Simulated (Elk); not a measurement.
Runs of Elk 11.2.3 (patched build) on Ir. The structure is cubic, space group Fm-3m (No. 225). Conventional cell: a = 3.831 Å, b = 3.831 Å, c = 3.831 Å, α = 90.00°, β = 90.00°, γ = 90.00°. Around Ir (site symmetry m-3m) lie 12 Ir at 2.71 Å. 

| task | level | cell | muffin-tin radii | lmaxo | tasks | tshift | gap on the mesh (eV) | V0 of scaled cells (Å³/atom) | B0 (GPa) |
| --- | --- | --- | --- | --- | --- | --- | --- | --- | --- |
| equation of state | LDA | as given | Ir 2.4 bohr | 8 | - | - | - | 13.83 | (a) |
| equation of state | PBEsol | as given | Ir 2.4 bohr | 8 | - | - | - | 14.04 | 387 |
| single point | PBEsol | as given | Ir 2.4 bohr | 8 | [0, 33, 43, 53] | no | none | - | - |
| single point | PBEsol | cell strained at random at fixed volume | Ir 2.37 bohr | 10 | [0] | - | none | - | - |

Alike in all rows: potentials or basis APW+lo converged; no spin polarisation; k mesh 12 × 12 × 12; smearing fermi-dirac 0.05 eV; rgkmax 10.

Task: Estimate the missing entries.

Result: (a) 406.

Caveats: some core charge leaks from the spheres (some runs).

A k mesh can miss the band edges, and the runs leave out spin-orbit coupling on Ir.

A gap of «none» marks a metal or a gap under the smearing width.

Wall times: PBEsol single point (3 runs), 55 s to 13 min each on 2 to 4 threads; LDA equation of state, 1.9 min on 4 threads. They ran on various Arm Neoverse processors. Launch command of the longest: `OMP_NUM_THREADS=2 elk`. Each time covers all that its run computed. The hosts were shared, so the times are rough.
